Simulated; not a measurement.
# Te2W (Pmn2_1): notebook

One crystal, Te2W, is run at these levels: RPBE, revPBE; tasks: band structure.

All numbers are computed with an electronic-structure code; they aren't measurements. Logs are shortened: lines on timing, memory, paths and dates and some standing lists are left out, and cuts for length are marked.

**1. The structure**

It takes space group Pmn2_1 (No. 31, orthorhombic). The conventional cell has a = 3.496 Å, b = 6.282 Å, c = 14.070 Å, α = 90.00°, β = 90.00°, γ = 90.00°. W (site symmetry m) has 6 Te at 2.71 to 2.82 Å and 2 W at 2.86 Å as nearest neighbours. W (site symmetry m) has 6 Te at 2.71 to 2.82 Å and 2 W at 2.86 Å as nearest neighbours. Te (site symmetry m) is surrounded by 3 W at 2.71 to 2.72 Å. Te (site symmetry m) is surrounded by 3 W at 2.81 Å. Around Te (site symmetry m) lie 3 W at 2.71 Å. Around Te (site symmetry m) lie 3 W at 2.82 Å.

**2. Band structure, RPBE**

Input file input.yaml:

```yaml
crystal:
  lattice:
    - [3.496, 0.0, 0.0]
    - [0.0, 6.282, 0.0]
    - [0.0, 0.0, 14.07]
  atoms:
    - { symbol: W, position: [0.0, 0.9005, 0.5] }
    - { symbol: W, position: [0.5, 0.0995, 0.0] }
    - { symbol: W, position: [0.5, 0.5414, 0.5149] }
    - { symbol: W, position: [0.0, 0.4586, 0.0149] }
    - { symbol: Te, position: [0.5, 0.8002, 0.36] }
    - { symbol: Te, position: [0.0, 0.1998, 0.86] }
    - { symbol: Te, position: [0.0, 0.8517, 0.1107] }
    - { symbol: Te, position: [0.5, 0.1483, 0.6107] }
    - { symbol: Te, position: [0.5, 0.3559, 0.1551] }
    - { symbol: Te, position: [0.0, 0.6441, 0.6551] }
    - { symbol: Te, position: [0.0, 0.2941, 0.4035] }
    - { symbol: Te, position: [0.5, 0.7059, 0.9035] }
hamiltonian:
  xc: rpbe
  pseudopotentials: { kind: paw }
kpoints:
  mp_grid: { grid: [8, 5, 2] }
  band_path:
    path:
      - [[0.0, 0.0, 0.0], [0.5, 0.0, 0.0], [0.5, 0.5, 0.0], [0.0, 0.5, 0.0], [0.0, 0.0, 0.0], [0.0, 0.0, 0.5], [0.5, 0.0, 0.5], [0.5, 0.5, 0.5], [0.0, 0.5, 0.5], [0.0, 0.0, 0.5]]
      - [[0.0, 0.5, 0.0], [0.0, 0.5, 0.5]]
      - [[0.5, 0.0, 0.5], [0.5, 0.0, 0.0]]
      - [[0.5, 0.5, 0.0], [0.5, 0.5, 0.5]]
    npoints: 10
scf:
  occupations: { method: fermi_dirac, width: 0.05 }
  n_extra_bands: 30
output:
  forces: true
  stress: true
  eigenvalues: true
  fatbands: false
```

Potentials or basis: built-in PAW.

Command:

```sh
dft run input.yaml --threads 4 --pin off --max-ram 11264MiB --backend cpu --events-out ev --progress --plain --runs-dir out
```

What it wrote:

```text
Warning: RAYON_NUM_THREADS=4 ignored (pool sized by the plan → 4); use --threads N
scf.n_extra_bands = 30 over 92 filled bands (N_el = 184.0): the run solves 122 bands
Engine: dft, x86_64-unknown-linux-gnu
[... 78 lines left out ...]
--- Band table (eV; the first three rows and the last of 30) ---
  k-point 0: bands = ["-61.4124", "-61.4124", "-61.3784", "-61.3784", "-25.8173", "-25.8173", "-25.8039", "-25.8038", "-25.7273", "-25.7273", "-25.6282", "-25.6282", "-25.6225", "-25.6225", "-25.4238", "-25.4238", "-24.3669", "-24.3665", "-24.3567", "-24.3564", "-24.3521", "-24.3521", "-24.3436", "-24.3436", "-24.3300", "-24.3297", "-24.3171", "-24.3170", "-24.3124", "-24.3110", "-24.3039", "-24.3038", "-24.2958", "-24.2957", "-24.2873", "-24.2861", "-24.2032", "-24.2032", "-24.1957", "-24.1957", "-24.1867", "-24.1866", "-24.1786", "-24.1785", "-24.1428", "-24.1427", "-24.1318", "-24.1318", "-24.0956", "-24.0955", "-24.0932", "-24.0931", "-24.0881", "-24.0881", "-24.0821", "-24.0820", "-0.7054", "-0.4640", "0.3849", "0.8064", "1.3742", "1.5521", "1.5719", "1.7642", "6.3673", "6.4396", "6.6428", "7.4456", "7.6056", "7.8958", "8.3129", "8.4121", "9.0902", "9.9779", "10.0565", "10.0581", "10.1340", "10.1572", "10.2735", "10.6417", "10.9279", "10.9443", "11.2478", "11.4890", "11.7390", "11.9326", "12.1005", "12.2120", "12.3896", "12.6105", "12.6261", "12.7082", "13.5881", "13.7518", "13.8214", "13.9218", "13.9619", "14.7215", "14.7785", "15.0638", "15.1723", "15.3651", "15.8909", "15.9395", "16.0652", "16.3155", "16.3690", "16.5128", "16.9307", "17.1471", "17.3096", "17.6052", "18.2144", "18.4722", "19.0153", "19.4491", "19.6322", "19.9306", "20.1830", "20.2853", "20.5795", "21.0670"]
  k-point 1: bands = ["-61.4124", "-61.4124", "-61.3784", "-61.3784", "-25.8173", "-25.8173", "-25.8038", "-25.8038", "-25.7273", "-25.7273", "-25.6282", "-25.6282", "-25.6225", "-25.6225", "-25.4238", "-25.4238", "-24.3667", "-24.3667", "-24.3565", "-24.3565", "-24.3521", "-24.3521", "-24.3436", "-24.3436", "-24.3299", "-24.3299", "-24.3170", "-24.3170", "-24.3117", "-24.3117", "-24.3038", "-24.3038", "-24.2957", "-24.2957", "-24.2867", "-24.2867", "-24.2032", "-24.2032", "-24.1957", "-24.1957", "-24.1866", "-24.1866", "-24.1786", "-24.1786", "-24.1427", "-24.1427", "-24.1318", "-24.1318", "-24.0956", "-24.0956", "-24.0931", "-24.0931", "-24.0881", "-24.0881", "-24.0820", "-24.0820", "-0.6036", "-0.6036", "0.6150", "0.6150", "1.4082", "1.4082", "1.7202", "1.7202", "6.5094", "6.5094", "6.8379", "6.8379", "7.6918", "7.6918", "8.4774", "8.4774", "9.6524", "9.6524", "10.0163", "10.0163", "10.1456", "10.1456", "10.4146", "10.4146", "10.9544", "10.9544", "11.2978", "11.2978", "11.9474", "11.9474", "12.0230", "12.0230", "12.6011", "12.6011", "12.6486", "12.6486", "13.6302", "13.6302", "13.8918", "13.8918", "14.3671", "14.3671", "14.8912", "14.8912", "15.1097", "15.1097", "16.1652", "16.1652", "16.2534", "16.2534", "16.3114", "16.3114", "17.1579", "17.1579", "17.3566", "17.3566", "18.4131", "18.4131", "19.1604", "19.1604", "19.3996", "19.3996", "20.6311", "20.6311", "21.1183", "21.1183"]
  k-point 2: bands = ["-61.4124", "-61.4124", "-61.3785", "-61.3785", "-25.8188", "-25.8188", "-25.8040", "-25.8040", "-25.7274", "-25.7274", "-25.6277", "-25.6277", "-25.6223", "-25.6223", "-25.4217", "-25.4217", "-24.3668", "-24.3665", "-24.3567", "-24.3564", "-24.3521", "-24.3520", "-24.3436", "-24.3436", "-24.3300", "-24.3298", "-24.3171", "-24.3171", "-24.3123", "-24.3111", "-24.3039", "-24.3039", "-24.2958", "-24.2957", "-24.2871", "-24.2860", "-24.2033", "-24.2033", "-24.1958", "-24.1958", "-24.1867", "-24.1866", "-24.1787", "-24.1786", "-24.1427", "-24.1426", "-24.1318", "-24.1318", "-24.0959", "-24.0958", "-24.0933", "-24.0932", "-24.0888", "-24.0888", "-24.0822", "-24.0822", "-0.5677", "-0.3256", "0.4558", "0.8126", "1.0811", "1.2525", "1.5252", "1.7358", "6.2335", "6.6699", "7.2913", "7.5048", "7.8767", "7.9806", "8.2097", "8.5666", "9.1753", "9.6233", "10.0309", "10.0925", "10.2519", "10.2663", "10.3123", "10.3245", "10.7680", "10.8304", "11.2994", "11.4507", "11.7381", "11.8759", "11.9963", "12.0733", "12.3188", "12.3706", "12.4450", "12.6170", "13.3130", "13.5001", "13.6632", "13.7540", "14.0174", "14.6234", "14.7269", "15.3049", "15.3621", "15.4172", "15.9391", "16.0441", "16.1533", "16.2283", "16.5070", "16.5502", "16.8597", "17.0858", "17.4885", "18.0866", "18.3940", "18.5202", "19.2524", "19.5875", "19.6447", "19.9948", "20.3524", "20.3849", "21.1189", "21.2656"]
  k-point 29: bands = ["-61.3935", "-61.3935", "-61.3934", "-61.3934", "-25.8878", "-25.8878", "-25.8831", "-25.8831", "-25.7067", "-25.7067", "-25.7036", "-25.7036", "-25.4982", "-25.4982", "-25.4967", "-25.4967", "-24.3560", "-24.3560", "-24.3511", "-24.3511", "-24.3460", "-24.3460", "-24.3415", "-24.3415", "-24.3274", "-24.3274", "-24.3203", "-24.3203", "-24.2992", "-24.2992", "-24.2970", "-24.2970", "-24.2915", "-24.2915", "-24.2893", "-24.2893", "-24.1855", "-24.1855", "-24.1823", "-24.1823", "-24.1781", "-24.1781", "-24.1748", "-24.1748", "-24.1448", "-24.1448", "-24.1393", "-24.1393", "-24.0943", "-24.0943", "-24.0886", "-24.0886", "-24.0885", "-24.0885", "-24.0835", "-24.0835", "1.5073", "1.5073", "1.5871", "1.5871", "1.9812", "1.9812", "1.9979", "1.9979", "6.4268", "6.4268", "6.4695", "6.4695", "7.6838", "7.6838", "7.7226", "7.7226", "8.8841", "8.8841", "9.1026", "9.1026", "9.7842", "9.7842", "10.0608", "10.0608", "10.2006", "10.2006", "10.4335", "10.4335", "10.7814", "10.7814", "10.8356", "10.8356", "11.5114", "11.5114", "11.5812", "11.5812", "14.0681", "14.0681", "14.1728", "14.1728", "14.5574", "14.5574", "14.7031", "14.7031", "14.9603", "14.9603", "15.3036", "15.3036", "16.2046", "16.2046", "16.5888", "16.5888", "16.7983", "16.7983", "16.9991", "16.9991", "17.7687", "17.7687", "18.0303", "18.0303", "18.8979", "18.8979", "19.2819", "19.2819", "19.8038", "19.8038"]
```

It took 95 s on 4 threads of Intel Xeon Platinum 8259CL at 2.50GHz (Skylake/Cascade Lake), shared host; peak memory 2.7 GiB.

What came out:

- Free energy: -97501.4876 eV
- Pressure: 4.5 GPa
- Largest force: 0.319 eV/Å
- Band gap on the k mesh: none (metal or under the smearing width)

Forces in eV/Å, atoms in the order of the input:
```
W    0.000 -0.060 -0.032
W    0.000  0.060 -0.032
W    0.000  0.101  0.018
W    0.000 -0.101  0.018
Te   0.000  0.035 -0.317
Te   0.000 -0.035 -0.317
Te   0.000 -0.001  0.141
Te   0.000  0.001  0.141
Te   0.000  0.050  0.284
Te   0.000 -0.050  0.284
Te   0.000 -0.020 -0.094
Te   0.000  0.020 -0.094
```

Stress tensor (GPa, compression positive):
```
4.10 0.00 0.00
0.00 4.47 0.00
0.00 0.00 4.90
```

Levels at the corners of the path, in eV from the Fermi level:
```
point  band 89  band 90  band 91  band 92  band 93  band 94  band 95  band 96
    Γ    -0.35    -0.13    -0.11    -0.03     0.85     1.01     1.08     1.18
    X    -1.65    -1.65    -1.62    -1.62     1.38     1.38     1.55     1.55
    S    -1.14    -1.14    -1.09    -1.09     1.38     1.38     1.40     1.40
    Y    -0.88    -0.87    -0.73    -0.66     0.26     0.30     0.69     0.76
    Γ    -0.35    -0.13    -0.11    -0.03     0.85     1.01     1.08     1.18
    Z    -0.14    -0.14    -0.09    -0.09     0.89     0.89     1.15     1.15
    U    -1.66    -1.66    -1.55    -1.55     1.32     1.32     1.52     1.52
    R    -1.15    -1.15    -1.09    -1.09     1.34     1.34     1.41     1.41
    T    -0.88    -0.88    -0.56    -0.56     0.29     0.29     0.72     0.72
    Z    -0.14    -0.14    -0.09    -0.09     0.89     0.89     1.15     1.15
    Y    -0.88    -0.87    -0.73    -0.66     0.26     0.30     0.69     0.76
    T    -0.88    -0.88    -0.56    -0.56     0.29     0.29     0.72     0.72
    U    -1.66    -1.66    -1.55    -1.55     1.32     1.32     1.52     1.52
    X    -1.65    -1.65    -1.62    -1.62     1.38     1.38     1.55     1.55
    S    -1.14    -1.14    -1.09    -1.09     1.38     1.38     1.40     1.40
    R    -1.15    -1.15    -1.09    -1.09     1.34     1.34     1.41     1.41
```

Caveat: spin-orbit coupling is left out, which moves the levels of the heavy elements; this functional lacks dispersion, which binds the layers, so the pressure and a relaxed spacing across them are unreliable; the PAW data sets come from PBE, with cores solved anew for the run's functional, which leaves a small shift of forces and pressure.

**3. Band structure, revPBE**

Changes to input.yaml since step 2:

```diff
@@ -19,3 +19,3 @@
 hamiltonian:
-  xc: rpbe
+  xc: revpbe
   pseudopotentials: { kind: paw }
```

Potentials or basis: built-in PAW.

Command:

```sh
dft run input.yaml --threads 4 --pin off --max-ram 11264MiB --backend cpu --events-out ev --progress --plain --runs-dir out
```

What it wrote:

```text
Warning: RAYON_NUM_THREADS=4 ignored (pool sized by the plan → 4); use --threads N
scf.n_extra_bands = 30 over 92 filled bands (N_el = 184.0): the run solves 122 bands
[... 82 lines left out ...]
  k-point 2: bands = ["-61.4338", "-61.4338", "-61.3998", "-61.3998", "-25.8409", "-25.8409", "-25.8254", "-25.8254", "-25.7492", "-25.7492", "-25.6496", "-25.6496", "-25.6435", "-25.6435", "-25.4436", "-25.4436", "-24.3834", "-24.3830", "-24.3732", "-24.3729", "-24.3685", "-24.3685", "-24.3601", "-24.3601", "-24.3470", "-24.3468", "-24.3341", "-24.3340", "-24.3295", "-24.3283", "-24.3212", "-24.3212", "-24.3131", "-24.3130", "-24.3044", "-24.3032", "-24.2198", "-24.2198", "-24.2121", "-24.2121", "-24.2033", "-24.2031", "-24.1951", "-24.1951", "-24.1595", "-24.1595", "-24.1486", "-24.1485", "-24.1132", "-24.1132", "-24.1106", "-24.1106", "-24.1060", "-24.1060", "-24.0995", "-24.0994", "-0.6003", "-0.3578", "0.4226", "0.7800", "1.0477", "1.2191", "1.4908", "1.7015", "6.2037", "6.6412", "7.2626", "7.4758", "7.8478", "7.9525", "8.1817", "8.5376", "9.1471", "9.5943", "10.0025", "10.0643", "10.2241", "10.2385", "10.2818", "10.2938", "10.7386", "10.8012", "11.2702", "11.4221", "11.7103", "11.8476", "11.9679", "12.0453", "12.2909", "12.3420", "12.4169", "12.5902", "13.2807", "13.4692", "13.6345", "13.7252", "13.9814", "14.5915", "14.6922", "15.2754", "15.3299", "15.3875", "15.9086", "16.0111", "16.1194", "16.1986", "16.4777", "16.5208", "16.8207", "17.0466", "17.4486", "18.0514", "18.3600", "18.4860", "19.2149", "19.5538", "19.6113", "19.9555", "20.3199", "20.3492", "21.0780", "21.2246"]
  k-point 29: bands = ["-61.4148", "-61.4148", "-61.4148", "-61.4148", "-25.9095", "-25.9095", "-25.9047", "-25.9047", "-25.7284", "-25.7284", "-25.7253", "-25.7253", "-25.5200", "-25.5200", "-25.5185", "-25.5185", "-24.3725", "-24.3725", "-24.3676", "-24.3676", "-24.3625", "-24.3625", "-24.3580", "-24.3580", "-24.3444", "-24.3444", "-24.3373", "-24.3373", "-24.3165", "-24.3165", "-24.3142", "-24.3142", "-24.3088", "-24.3088", "-24.3066", "-24.3066", "-24.2020", "-24.2020", "-24.1987", "-24.1987", "-24.1945", "-24.1945", "-24.1911", "-24.1911", "-24.1617", "-24.1617", "-24.1561", "-24.1561", "-24.1116", "-24.1116", "-24.1059", "-24.1059", "-24.1058", "-24.1058", "-24.1007", "-24.1007", "1.4736", "1.4736", "1.5533", "1.5533", "1.9466", "1.9466", "1.9634", "1.9634", "6.3985", "6.3985", "6.4414", "6.4414", "7.6555", "7.6555", "7.6947", "7.6947", "8.8578", "8.8578", "9.0765", "9.0765", "9.7558", "9.7558", "10.0333", "10.0333", "10.1729", "10.1729", "10.4061", "10.4061", "10.7544", "10.7544", "10.8086", "10.8086", "11.4840", "11.4840", "11.5543", "11.5543", "14.0338", "14.0338", "14.1390", "14.1390", "14.5222", "14.5222", "14.6688", "14.6688", "14.9277", "14.9277", "15.2726", "15.2726", "16.1690", "16.1690", "16.5563", "16.5563", "16.7639", "16.7639", "16.9640", "16.9640", "17.7309", "17.7309", "17.9897", "17.9897", "18.8634", "18.8634", "19.2489", "19.2489", "19.7646", "19.7646"]
```

Run time: 96 s. Hardware: 4 threads of Intel Xeon Platinum 8259CL at 2.50GHz (Skylake/Cascade Lake), shared host; peak memory 2.7 GiB.

What came out:

```
Free energy            : -97466.4415 eV
Pressure               : 3.9 GPa
Largest force          : 0.290 eV/Å
Band gap on the k mesh : none (metal or under the smearing width)
```

Forces in eV/Å, atoms in the order of the input:
```
W    0.000 -0.072 -0.032
W    0.000  0.072 -0.032
W    0.000  0.112  0.018
W    0.000 -0.112  0.018
Te   0.000  0.033 -0.288
Te   0.000 -0.033 -0.288
Te   0.000  0.002  0.123
Te   0.000 -0.002  0.123
Te   0.000  0.049  0.255
Te   0.000 -0.049  0.255
Te   0.000 -0.016 -0.076
Te   0.000  0.016 -0.076
```

Levels at the corners of the path, in eV from the Fermi level:
| point | band 89 | band 90 | band 91 | band 92 | band 93 | band 94 | band 95 | band 96 |
| --- | --- | --- | --- | --- | --- | --- | --- | --- |
| Γ | -0.35 | -0.13 | -0.11 | -0.03 | 0.85 | 1.01 | 1.08 | 1.18 |
| X | -1.65 | -1.65 | -1.62 | -1.62 | 1.37 | 1.37 | 1.54 | 1.54 |
| S | -1.14 | -1.14 | -1.09 | -1.09 | 1.37 | 1.37 | 1.39 | 1.39 |
| Y | -0.88 | -0.87 | -0.73 | -0.65 | 0.25 | 0.29 | 0.69 | 0.76 |
| Γ | -0.35 | -0.13 | -0.11 | -0.03 | 0.85 | 1.01 | 1.08 | 1.18 |
| Z | -0.14 | -0.14 | -0.09 | -0.09 | 0.89 | 0.89 | 1.15 | 1.15 |
| U | -1.66 | -1.66 | -1.55 | -1.55 | 1.31 | 1.31 | 1.51 | 1.51 |
| R | -1.15 | -1.15 | -1.09 | -1.09 | 1.33 | 1.33 | 1.41 | 1.41 |
| T | -0.88 | -0.88 | -0.56 | -0.56 | 0.29 | 0.29 | 0.72 | 0.72 |
| Z | -0.14 | -0.14 | -0.09 | -0.09 | 0.89 | 0.89 | 1.15 | 1.15 |
| Y | -0.88 | -0.87 | -0.73 | -0.65 | 0.25 | 0.29 | 0.69 | 0.76 |
| T | -0.88 | -0.88 | -0.56 | -0.56 | 0.29 | 0.29 | 0.72 | 0.72 |
| U | -1.66 | -1.66 | -1.55 | -1.55 | 1.31 | 1.31 | 1.51 | 1.51 |
| X | -1.65 | -1.65 | -1.62 | -1.62 | 1.37 | 1.37 | 1.54 | 1.54 |
| S | -1.14 | -1.14 | -1.09 | -1.09 | 1.37 | 1.37 | 1.39 | 1.39 |
| R | -1.15 | -1.15 | -1.09 | -1.09 | 1.33 | 1.33 | 1.41 | 1.41 |

Caveat: spin-orbit coupling is left out, which moves the levels of the heavy elements; this functional lacks dispersion, which binds the layers, so the pressure and a relaxed spacing across them are unreliable; the PAW data sets come from PBE, with cores solved anew for the run's functional, which leaves a small shift of forces and pressure.
